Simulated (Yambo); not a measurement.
This Yambo 5.3.0 run on Nb2N needs a look.

File optics10.in:

```
optics
chi
Chimod= "HARTREE"
% BndsRnXd
 1 | 19 |
%
NGsBlkXd= 2 Ry
% LongDrXd
 1 | 1 | 1 |
%
% QpntsRXd
 1 | 1 |
%
% EnRngeXd
 0 | 20 | eV
%
% DmRngeXd
 0.1 | 0.1 | eV
%
ETStpsXd= 100
```

File scf.in:

```
&CONTROL
  calculation = 'scf'
  prefix = 'pwscf'
  outdir = './tmp'
  pseudo_dir = './pseudo'
/
&SYSTEM
  ibrav = 0
  A = 3.15742006
  nat = 3
  ntyp = 2
  ecutwfc = 59
  nbnd = 23
  occupations = 'smearing'
  smearing = 'fd'
  degauss = 0.00367493
  force_symmorphic = .true.
/
&ELECTRONS
  conv_thr = 6d-10
  electron_maxstep = 120
  mixing_beta = 0.5
/
ATOMIC_SPECIES
Nb    92.9064 Nb.upf
N     14.0070 N.upf
CELL_PARAMETERS alat
   1.0000000001    0.0000000000    0.0000000000
  -0.5000000000    0.8660254039    0.0000000000
   0.0000000000    0.0000000000    1.5381839944
ATOMIC_POSITIONS alat
Nb     0.0000000000    0.5773502693    1.1499155906
Nb     0.5000000001    0.2886751346    0.3882684039
N      0.0000000000    0.0000000000    0.7690919972
K_POINTS automatic
12 12 6 0 0 0
```

Contents of nscf.in:

```
&CONTROL
  calculation = 'nscf'
  prefix = 'pwscf'
  outdir = './tmp'
  pseudo_dir = './pseudo'
/
&SYSTEM
  ibrav = 0
  A = 3.15742006
  nat = 3
  ntyp = 2
  ecutwfc = 59
  nbnd = 41
  occupations = 'smearing'
  smearing = 'fd'
  degauss = 0.00367493
  force_symmorphic = .true.
/
&ELECTRONS
  conv_thr = 1d-08
  diago_full_acc = .true.
  diago_thr_init = 1d-06
/
ATOMIC_SPECIES
Nb    92.9064 Nb.upf
N     14.0070 N.upf
CELL_PARAMETERS alat
   1.0000000001    0.0000000000    0.0000000000
  -0.5000000000    0.8660254039    0.0000000000
   0.0000000000    0.0000000000    1.5381839944
ATOMIC_POSITIONS alat
Nb     0.0000000000    0.5773502693    1.1499155906
Nb     0.5000000001    0.2886751346    0.3882684039
N      0.0000000000    0.0000000000    0.7690919972
K_POINTS automatic
9 9 6 0 0 0
```

Potentials or basis: PseudoDojo 0.4.1 SR LDA standard.

Run with:

```bash
$ OMP_NUM_THREADS=1 pw.x -in scf.in > scf.out
$ OMP_NUM_THREADS=1 pw.x -in nscf.in > nscf.out
$ cd tmp/pwscf.save; p2y; mv SAVE ../..; cd ../..
$ OMP_NUM_THREADS=1 yambo
$ OMP_NUM_THREADS=1 yambo -F optics10.in -J optics10 -C optics10_out
```

Yambo's report:

```text
[... sections 02.01 to 02.04 as in the set-up run ...]

  [02.05] Energies & Occupations
  ==============================

  [X] === General ===
  [X] Electronic Temperature                        :  0.258606E-1   300.100    [eV K]
  [X] Bosonic    Temperature                        :  0.258606E-1   300.100    [eV K]
  [X] Finite Temperature mode                       : yes
  [X] El. density                                   :  0.73931E+24 [cm-3]
  [X] Fermi Level                                   :  17.77032 [eV]

[... 5 lines left out ...]
  [X] Empty Bands                                   :   19   41

[... 1 line left out ...]
  [X] N of el / N of met el                         :  31.00000   1.02927
[... 4 lines left out ...]
 [03] Transferred momenta grid and indexing
 ==========================================

 IBZ Q-points                                      :   62
 BZ  Q-points                                      :   486

 K/Q-points units:
 rlu = crystal or reduced units; cc = cartesian coordinates; iku = interal k-units

[... 54 lines left out ...]

 [04] Dipoles
 ============

  [04.01] Setup: observables and procedures
  =========================================

  [WF-Oscillators/G space/Transverse up loader] Normalization (few states)  min/max  :  0.49876E-16   1.0000

  [WR./optics10//ndb.dipoles]-----------------------------------------------------
   Brillouin Zone Q/K grids (IBZ/BZ)                :    62   486    62   486
   RL vectors                                       :  2803 [WF]
   Fragmentation                                    : yes
   Electronic Temperature                           :  300.1000 [K]
   Bosonic    Temperature                           :  300.1000 [K]
   DIP band range                                   :   1  19
   DIP band range limits                            :  18  16
   DIP e/h energy range                             : -1.000000 -1.000000 [eV]
   RL vectors in the sum                            :  2803
   [r,Vnl] included                                 : yes
   Bands ordered                                    : yes
   Direct v evaluation                              : no
   Approach used                                    : G-space v
   Dipoles computed                                 : R V P [G-space]
   Wavefunctions                                    : Slater exchange(X)+Perdew & Wang(C)

  [WARNING] [r,Vnl^pseudo] included in position and velocity dipoles.

  [WARNING] In case H contains other non local terms, these are neglected

 [05] Optics
 ===========

 [X-CG] R(p) Tot o/o(of R):   3387  30416    100

[... 2 lines left out ...]
```

What happened, and what is wrong with the input?

The calculation finished and met its thresholds. The input holds a flaw that was put in on purpose: far too few empty bands in the response function. The program doesn't stop on it, so the numbers can't be trusted though the run ends normally.

Of two timed runs behind this (inputs of 3 atoms), the shorter needed 7.4 s of wall time and the longer 7.9 s, on one thread of Intel Xeon at 2.5 GHz (Skylake/Cascade Lake). The hosts were shared, so the times are rough. The ground-state runs before Yambo's aren't counted.
